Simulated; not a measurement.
Rh:

```
CELL_PARAMETERS angstrom
0.00000 1.94717 1.94717
1.94717 0.00000 1.94717
1.94717 1.94717 0.00000
ATOMIC_POSITIONS crystal
Rh 0.00000 0.00000 0.00000
```

The cell isn't the ideal one: volume scaled by 1.08.

| Property | Result |
| --- | --- |
| Program | unnamed code |
| Task | relaxation of cell and atoms |
| Functional | r2SCAN |
| Potentials or basis | all-electron LAPW, scalar-relativistic |
| Basis error allowed | 0.001 eV/atom |
| k mesh | 12 × 12 × 12 |
| Occupations | gaussian, width 0.15 eV |
| Spin | collinear spin, program default start, total moment locked |
| Fixed moment | 0 μB |

At the start: volume 14.77 Å³/atom.

Problem. How do energy, volume and symmetry change on relaxing?

Solution. Over 5 steps the energy falls by 60.5 meV/atom and the volume is 13.72 Å³/atom (-7.1 %); space group Fm-3m (No. 225, to 0.05 Å).

Step by step:
| step | energy change (eV) | largest force (eV/Å) | volume (Å³) |
| --- | --- | --- | --- |
| 1 | 0.0000 | 0.0000 | 14.77 |
| 2 | -0.0588 | 0.0000 | 13.88 |
| 3 | -0.0605 | 0.0000 | 13.72 |
| 4 | -0.0605 | 0.0000 | 13.72 |
| 5 | -0.0605 | 0.0000 | 13.72 |

Final structure:
```yaml
crystal:
  lattice:
    - [0.00000, 1.89993, 1.89993]
    - [1.89993, 0.00000, 1.89993]
    - [1.89993, 1.89993, 0.00000]
  atoms:
    - { symbol: Rh, position: [0.00000, 0.00000, 0.00000] }
```

Caveat: the total moment is fixed, so each spin has its own Fermi level.

The r2SCAN cell relaxation behind this took 39 s (wall time) on one thread of AMD EPYC 7R13 (Zen 3), with a peak memory of 0.44 GiB. Command: `dft run input.yaml --threads 1 --pin off --max-ram 2560MiB --backend cpu --events-out ev --progress --plain --runs-dir out`. The host was shared, and the program was a development build.
